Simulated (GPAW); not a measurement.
The system is Hg.

```xyz
1
Lattice="0.0480 2.2785 2.5908 2.4058 -0.0019 2.6408 2.3210 2.2436 0.0829" Properties=species:S:1:pos:R:3 pbc="T T T"
Hg    0.0000    0.0000    0.0000
```

The cell isn't the ideal one: cell sheared at random, sigma 0.06, atoms nudged by 0.01 Å.

| Item | Value |
| --- | --- |
| Program | GPAW 26.7.0 |
| Task | relaxation of cell and atoms |
| Functional | PBE |
| Dispersion | D3(BJ) |
| Potentials or basis | GPAW PAW data sets (gpaw-data 1.2.1) |
| Cutoff | 600 eV |
| Basis | pw |
| k mesh | 10 × 9 × 10 |
| Occupations | fermi-dirac, width 0.05 eV |
| Spin | no spin polarisation |

At the start: pressure -1.4 GPa; volume 27.22 Å³/atom.

How do energy, volume and symmetry change on relaxing?

Over 23 steps the energy falls by 26.1 meV/atom and the volume is 25.08 Å³/atom (-7.9 %); space group P-1 (No. 2, to 0.05 Å).

Step by step:
```tsv
step	energy change (eV)	largest force (eV/Å)	pressure (GPa)	volume (Å³)
1	0.0000	0.0000	-1.36	27.22
2	-0.0021	0.0000	-1.26	26.95
3	-0.0088	0.0000	0.94	24.20
4	-0.0108	0.0000	-0.19	25.21
5	-0.0111	0.0000	0.01	24.99
6	-0.0114	0.0000	0.21	24.81
7	-0.0125	0.0000	0.65	24.47
8	-0.0130	0.0000	1.73	23.95
9	-0.0161	0.0000	0.86	24.42
10	-0.0187	0.0000	0.45	24.77
11	-0.0216	0.0000	-0.13	25.39
12	-0.0219	0.0000	-0.13	25.40
13	-0.0240	0.0000	0.05	25.27
14	-0.0245	0.0000	-0.01	25.29
15	-0.0246	0.0000	-0.03	25.28
16	-0.0248	0.0000	-0.03	25.25
17	-0.0249	0.0000	-0.03	25.22
18	-0.0254	0.0000	-0.05	25.13
19	-0.0249	0.0000	0.03	24.95
20	-0.0259	0.0000	-0.04	25.09
21	-0.0260	0.0000	-0.03	25.08
22	-0.0261	0.0000	0.02	25.06
23	-0.0261	0.0000	0.00	25.08
```

Final structure:
```
Hg
1.0
    -0.03666    2.29629    2.70758
     2.03203    0.09838    2.58695
     2.15314    2.28411   -0.01686
Hg
1
Direct
  0.00000 0.00000 0.00000
```

Caveat: the real-space grid changes only in steps as the cell moves; pairwise dispersion overbinds metals, which lowers pressure and volume.

Timing: the PBE+D3(BJ) cell relaxation behind this needed 13 min of wall time on one thread of Intel Xeon 6975P-C (Granite Rapids). The host was shared with other jobs, which can slow a run.
